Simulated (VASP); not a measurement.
# Rb3Sb (Fm-3m) in VASP: a series of runs, part 2 of 2

VASP 6.6.1. The steps go on from the part before.

## Step 3: Single point, r2SCAN

The input, POSCAR:

```
Rb3Sb
1.0
    0.0000000000      4.4315862901      4.4315862901
    4.4315862901      0.0000000000      4.4315862901
    4.4315862901      4.4315862901      0.0000000000
Rb Sb
3 1
Direct
    0.0000000000      0.0000000000      0.0000000000
    0.7500000000      0.7500000000      0.7500000000
    0.2500000000      0.2500000000      0.2500000000
    0.5000000000      0.5000000000      0.5000000000
```

The input, INCAR.step1:

```
SYSTEM = Rb3Sb
ALGO     = Normal         ! electronic algorithm
EDIFF    = 1E-4           ! SCF threshold, eV
ENCUT    = 520            ! plane-wave cutoff, eV
GGA      = PE             ! functional
ISMEAR   = 0              ! smearing method
LASPH    = .TRUE.         ! aspherical terms in the spheres
LCHARG   = .FALSE.        ! write CHGCAR
LREAL    = .FALSE.        ! projectors in reciprocal space
LWAVE    = .TRUE.         ! write WAVECAR
NBANDS   = 24             ! bands
NELM     = 100            ! most SCF steps
PREC     = Accurate       ! precision mode
SIGMA    = 0.02           ! smearing width, eV
```

The input, INCAR.step2:

```
SYSTEM = Rb3Sb
ALGO     = Normal         ! electronic algorithm
EDIFF    = 1E-6           ! SCF threshold, eV
ENCUT    = 520            ! plane-wave cutoff, eV
ISIF     = 2              ! what is computed and relaxed
ISMEAR   = 0              ! smearing method
ISTART   = 1            
LASPH    = .TRUE.         ! aspherical terms in the spheres
LCHARG   = .FALSE.        ! write CHGCAR
LMIXTAU  = .TRUE.       
LREAL    = .FALSE.        ! projectors in reciprocal space
LWAVE    = .FALSE.        ! write WAVECAR
METAGGA  = R2SCAN         ! meta-GGA
NBANDS   = 24             ! bands
NELM     = 100            ! most SCF steps
PREC     = Accurate       ! precision mode
SIGMA    = 0.02           ! smearing width, eV
```

The input, KPOINTS:

```
k-points
0
G
  8 8 8
  0 0 0
```

Potentials or basis: VASP PAW PBE potentials, release 64 (Rb_sv, Sb).

Launch:

```
$ cat potpaw_PBE.64/Rb_sv/POTCAR potpaw_PBE.64/Sb/POTCAR > POTCAR
$ cp INCAR.step1 INCAR
$ mpirun -np 1 vasp_std > vasp.out
$ cp INCAR.step2 INCAR
$ mpirun -np 1 vasp_std > vasp.out
```

OUTCAR:

```text
SYSTEM = Rb3Sb
   EDIFF = 1E-6
   ENCUT = 520
   ISIF = 2
   ISMEAR = 0
   ISTART = 1
   LASPH = .TRUE.
   LREAL = .FALSE.
   METAGGA = R2SCAN
   NELM = 100
   PREC = Accurate

 ion  position               nearest neighbor table
   1  0.000  0.000  0.000-   2 3.84   2 3.84   2 3.84   2 3.84   3 3.84   3 3.84   3 3.84   3 3.84
                             4 4.43   4 4.43   4 4.43   4 4.43   4 4.43   4 4.43
   2  0.750  0.750  0.750-   4 3.84   4 3.84   4 3.84   1 3.84   4 3.84   1 3.84   1 3.84   1 3.84
                             3 4.43   3 4.43   3 4.43   3 4.43   3 4.43   3 4.43
   3  0.250  0.250  0.250-   1 3.84   1 3.84   1 3.84   1 3.84   4 3.84   4 3.84   4 3.84   4 3.84
                             2 4.43   2 4.43   2 4.43   2 4.43   2 4.43   2 4.43
   4  0.500  0.500  0.500-   3 3.84   3 3.84   3 3.84   2 3.84   3 3.84   2 3.84   2 3.84   2 3.84
                             1 4.43   1 4.43   1 4.43   1 4.43   1 4.43   1 4.43

  LATTYP: Found a face centered cubic cell.
 ALAT       =     8.8631725802

  Lattice vectors:

 A1 = (   0.0000000000,   4.4315862901,   4.4315862901)
 A2 = (   4.4315862901,   0.0000000000,   4.4315862901)
 A3 = (   4.4315862901,   4.4315862901,   0.0000000000)

[... 179 lines left out ...]
 E-fermi :   1.6049     XC(G=0):  -7.9348

 val. band max:        1.4377729496   @ k =   0.5000   0.5000   0.0000
 cond. band min:       2.4615061232   @ k =   0.0000   0.0000   0.0000
 fundamental gap:      1.0237331735
 Fermi energy:         1.6049478583

 k-point     1 :       0.0000    0.0000    0.0000
  band No.  band energies     occupation
      1     -28.1530      2.00000
      2     -27.0841      2.00000
      3     -27.0633      2.00000
      4     -11.7404      2.00000
      5     -11.7404      2.00000
      6     -11.7404      2.00000
[... 637 lines left out ...]
     23       6.0780      0.00000
     24       6.5253      0.00000

 [... further k-points ...]

------------------------ aborting loop because EDIFF is reached ----------------------------------------

  FORCE on cell =-STRESS in cart. coord.  units (eV):
  Direction    XX          YY          ZZ          XY          YZ          ZX
  --------------------------------------------------------------------------------------
  -------------------------------------------------------------------------------------
  Total       -0.0569417     -0.0569417     -0.0569417      0.0000000      0.0000000      0.0000000
  in kB       -0.5241235     -0.5241235     -0.5241235      0.0000000      0.0000000      0.0000000
  external PRESSURE =      -0.5241235 kB  Pullay stress =       0.0000000 kB

 VOLUME and BASIS-vectors are now :
 -----------------------------------------------------------------------------
  energy-cutoff  :      520.00
  volume of cell :      174.06
      direct lattice vectors                 reciprocal lattice vectors
     0.000000000  4.431586290  4.431586290    -0.112826416  0.112826416  0.112826416
     4.431586290  0.000000000  4.431586290     0.112826416 -0.112826416  0.112826416
     4.431586290  4.431586290  0.000000000     0.112826416  0.112826416 -0.112826416

 POSITION                                       TOTAL-FORCE (eV/Angst)
 -----------------------------------------------------------------------------------
      0.00000      0.00000      0.00000        -0.000000     -0.000000     -0.000000
      6.64738      6.64738      6.64738        -0.000000     -0.000000     -0.000000
      2.21579      2.21579      2.21579         0.000000      0.000000      0.000000
      4.43159      4.43159      4.43159        -0.000000     -0.000000     -0.000000
 -----------------------------------------------------------------------------------
    total drift:                               -0.000000     -0.000000     -0.000000

  FREE ENERGIE OF THE ION-ELECTRON SYSTEM (eV)
  ---------------------------------------------------
  free  energy   TOTEN  =       -69.4339824125 eV

  energy  without entropy=      -69.4339824125  energy(sigma->0) =      -69.43398241
```

OUTCAR.step1:

```text
SYSTEM = Rb3Sb
   EDIFF = 1E-4
   ENCUT = 520
   GGA = PE
   ISMEAR = 0
[... 881 lines left out ...]
      0.00000      0.00000      0.00000         0.000000     -0.000000      0.000000
      6.64738      6.64738      6.64738         0.000000      0.000000      0.000000
      2.21579      2.21579      2.21579        -0.000000     -0.000000     -0.000000
      4.43159      4.43159      4.43159         0.000000     -0.000000      0.000000
 -----------------------------------------------------------------------------------
    total drift:                               -0.000000     -0.000000     -0.000000

  FREE ENERGIE OF THE ION-ELECTRON SYSTEM (eV)
  ---------------------------------------------------
  free  energy   TOTEN  =        -8.2584736714 eV

  energy  without entropy=       -8.2584736714  energy(sigma->0) =       -8.25847367
```

Run time: 5.1 min. Hardware: 1 thread of Intel Xeon 6975P-C (Granite Rapids), shared host; peak memory 0.42 GiB.

What came out:

```
Free energy            : -69.4340 eV
Pressure               : -0.1 GPa
Band gap on the k mesh : 1.02 eV, indirect (least direct gap 1.18 eV)
```

Caveat: the PAW data sets were made with another functional, which shifts forces and pressure a little; spin-orbit coupling is left out, which moves the levels of the heavy elements. A k mesh can miss the band edges.

## Step 4: Single point, r2SCAN

POSCAR is that of step 3.

The input, INCAR.step1:

```
ALGO     = Normal         # electronic algorithm
EDIFF    = 1E-4           # SCF threshold, eV
ENCUT    = 520            # plane-wave cutoff, eV
GGA      = PE             # functional
ISMEAR   = 0              # smearing method
LASPH    = True           # aspherical terms in the spheres
LCHARG   = False          # write CHGCAR
LREAL    = False          # projectors in reciprocal space
LWAVE    = True           # write WAVECAR
NBANDS   = 24             # bands
NELM     = 100            # most SCF steps
PREC     = Accurate       # precision mode
SIGMA    = 0.1            # smearing width, eV
```

The input, INCAR.step2:

```
ALGO     = Normal         # electronic algorithm
EDIFF    = 1E-6           # SCF threshold, eV
ENCUT    = 520            # plane-wave cutoff, eV
ISIF     = 2              # what is computed and relaxed
ISMEAR   = 0              # smearing method
ISTART   = 1            
LASPH    = True           # aspherical terms in the spheres
LCHARG   = True           # write CHGCAR
LELF     = True           # ELF
LMIXTAU  = True         
LREAL    = False          # projectors in reciprocal space
LVHAR    = True         
LWAVE    = False          # write WAVECAR
METAGGA  = R2SCAN         # meta-GGA
NBANDS   = 24             # bands
NELM     = 100            # most SCF steps
PREC     = Accurate       # precision mode
SIGMA    = 0.1            # smearing width, eV
```

The input, KPOINTS:

```
k-points
0
Gamma
  4 4 4
```

Launch:

```
$ cat potpaw_PBE.64/Rb_sv/POTCAR potpaw_PBE.64/Sb/POTCAR > POTCAR
$ cp INCAR.step1 INCAR
$ mpirun -np 1 vasp_std > vasp.out
$ cp INCAR.step2 INCAR
$ mpirun -np 1 vasp_std > vasp.out
```

Wall time 1.8 min (1 thread of Intel Xeon 6975P-C (Granite Rapids), shared host); peak memory 0.36 GiB.

It converged, with:

- Free energy: -69.4313 eV
- Pressure: -0.1 GPa
- Band gap on the k mesh: 1.02 eV, indirect (least direct gap 1.18 eV)

Levels at points of the mesh, in eV from the valence-band top:
```csv
k point,band 12,band 13,band 14,band 15,band 16,band 17,band 18,band 19,band 20,band 21
"(0.00, 0.00, 0.00)",-12.01,-7.37,-0.16,-0.16,-0.16,1.02,2.56,2.56,4.01,4.01
"(0.50, 0.00, 0.00)",-12.05,-7.19,-1.00,-0.22,-0.22,2.97,3.50,3.78,3.78,4.03
"(0.50, 0.50, 0.00)",-12.00,-7.17,-0.92,0.00,0.00,1.89,2.14,4.24,4.26,4.44
```

Caveat: the PAW data sets were made with another functional, which shifts forces and pressure a little; spin-orbit coupling is left out, which moves the levels of the heavy elements. A k mesh can miss the band edges.

## Step 5: Single point, r2SCAN

POSCAR is that of step 4.

The input, INCAR.step1:

```
PREC = Accurate ; ENCUT = 520
ISMEAR = 0 ; SIGMA = 0.02
LREAL = F ; LASPH = T
NELM = 100 ; NBANDS = 24
GGA = PE ; ALGO = Normal
EDIFF = 1E-4 ; LWAVE = T
LCHARG = F
```

The input, INCAR.step2:

```
PREC = Accurate ; ENCUT = 520
EDIFF = 1E-7 ; ISMEAR = 0
SIGMA = 0.02 ; LREAL = F
LASPH = T ; NELM = 100
ALGO = Normal ; ISIF = 2
LWAVE = F ; LCHARG = F
METAGGA = R2SCAN ; LMIXTAU = T
NBANDS = 24 ; ISTART = 1
```

The input, KPOINTS:

```
Automatic mesh
0
Gamma
  2 2 2
```

Launch:

```
$ cat potpaw_PBE.64/Rb_sv/POTCAR potpaw_PBE.64/Sb/POTCAR > POTCAR
$ cp INCAR.step1 INCAR
$ mpirun -np 1 vasp_std > vasp.out
$ cp INCAR.step2 INCAR
$ mpirun -np 1 vasp_std > vasp.out
```

Run time: 63 s. Hardware: 1 thread of Intel Xeon 6975P-C (Granite Rapids), shared host; peak memory 0.35 GiB.

The run converged. Its results:

```yaml
Free_energy: -69.2083 eV
Pressure: -0.1 GPa
Band_gap_on_the_k_mesh: 0.95 eV, indirect (least direct gap 1.11 eV)
```

Levels at points of the mesh, in eV from the valence-band top:
```csv
k point,band 14,band 15,band 16,band 17,band 18,band 19
"(0.00, 0.00, 0.00)",-0.16,-0.16,-0.16,0.95,2.47,2.47
"(0.50, 0.00, 0.00)",-1.03,-0.23,-0.23,2.90,3.40,3.70
"(0.50, 0.50, 0.00)",-0.94,0.00,0.00,1.79,2.05,4.15
```

Caveat: the k mesh is coarse (spacing up to 0.61 Å⁻¹), so the values aren't converged; the PAW data sets were made with another functional, which shifts forces and pressure a little; spin-orbit coupling is left out, which moves the levels of the heavy elements. r2SCAN opens gaps a little over a GGA but as a rule still falls short of measured ones.

## Step 6: The runs side by side

```tsv
k mesh	smearing	mesh quality	gap on the mesh (eV)	pressure (GPa)
6 × 6 × 6	gaussian 0.02 eV	not flagged	1.02	-0.1
8 × 8 × 8	gaussian 0.02 eV	not flagged	1.02	-0.1
4 × 4 × 4	gaussian 0.1 eV	not flagged	1.02	-0.1
2 × 2 × 2	gaussian 0.02 eV	coarse	0.95	-0.1
```

Alike in all rows: task single point; level r2SCAN; potentials or basis VASP PAW PBE potentials, release 64 (Rb_sv, Sb); no spin polarisation; cell as given; cutoff (eV) 520.

Caveats: some runs use coarse meshes; the PAW data sets were made with another functional, which shifts forces and pressure a little; spin-orbit coupling is left out, which moves the levels of the heavy elements.

Absolute energies hang on the potentials; compare differences alone.
